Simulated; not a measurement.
Wanted: the native input for a run.

| Property | Result |
| --- | --- |
| Task | band structure |
| Functional | r2SCANh |
| Potentials or basis | built-in PAW |
| Cutoff | 500 eV (not typed: the program's choice for these potentials) |
| k mesh | 5 × 5 × 3 |
| Occupations | fermi-dirac, width 0.05 eV |
| Spin | no spin polarisation |
| Path | [["G", "M", "K", "G", "A", "L", "H", "A"], ["L", "M"], ["K", "H"]] |
| Points for each segment of the path | 4 |

The system is GaAs.

```
CELL_PARAMETERS angstrom
3.99359 0.00000 0.00000
-1.99680 3.45855 0.00000
0.00000 0.00000 6.58611
ATOMIC_POSITIONS crystal
As 0.66667 0.33333 0.87402
As 0.33333 0.66667 0.37402
Ga 0.66667 0.33333 0.49998
Ga 0.33333 0.66667 0.99998
```

Measurements of this composition are mostly on another form, of space group No. 216.

The input as run:

input.yaml

```yaml
crystal:
  lattice:
    - [3.9935904432, 0.0, 0.0]
    - [-1.9967952216, 3.4585507761, 0.0]
    - [0.0, 0.0, 6.58610919]
  atoms:
    - { symbol: As, position: [0.6666666667, 0.3333333333, 0.8740159] }
    - { symbol: As, position: [0.3333333333, 0.6666666667, 0.3740159] }
    - { symbol: Ga, position: [0.6666666667, 0.3333333333, 0.4999841] }
    - { symbol: Ga, position: [0.3333333333, 0.6666666667, 0.9999841] }
hamiltonian:
  xc: r2scanh
  pseudopotentials: { kind: paw }
kpoints:
  mp_grid: { grid: [5, 5, 3] }
  band_path:
    path:
      - [[0.0, 0.0, 0.0], [0.5, 0.0, 0.0], [0.3333333333, 0.3333333333, 0.0], [0.0, 0.0, 0.0], [0.0, 0.0, 0.5], [0.5, 0.0, 0.5], [0.3333333333, 0.3333333333, 0.5], [0.0, 0.0, 0.5]]
      - [[0.5, 0.0, 0.5], [0.5, 0.0, 0.0]]
      - [[0.3333333333, 0.3333333333, 0.0], [0.3333333333, 0.3333333333, 0.5]]
    npoints: 4
scf:
  occupations: { method: fermi_dirac, width: 0.05 }
  n_extra_bands: 10
output:
  forces: true
  stress: true
  eigenvalues: true
  fatbands: false
  write_density: true
  write_potential: true
  elf: true
  volumetric_format: npy
```

Potentials or basis: built-in PAW.

Run with:

```console
$ dft run input.yaml --threads 2 --pin off --max-ram 5632MiB --backend cpu --events-out ev --progress --plain --runs-dir out
```

Results of the run:

| Quantity | Value |
| --- | --- |
| Pressure | -0.4 GPa |
| Largest force | 0.014 eV/Å |
| Band gap on the k mesh | 1.47 eV, direct |
| Band gap along the path | 1.47 eV, direct |

Caveat: the PAW data sets come from PBE, with cores solved anew for the run's functional, which leaves a small shift of forces and pressure; the thresholds are loose for stress.

Wall time 9 min on 2 threads of Arm Neoverse V1, on a shared host, peak memory 1.9 GiB.
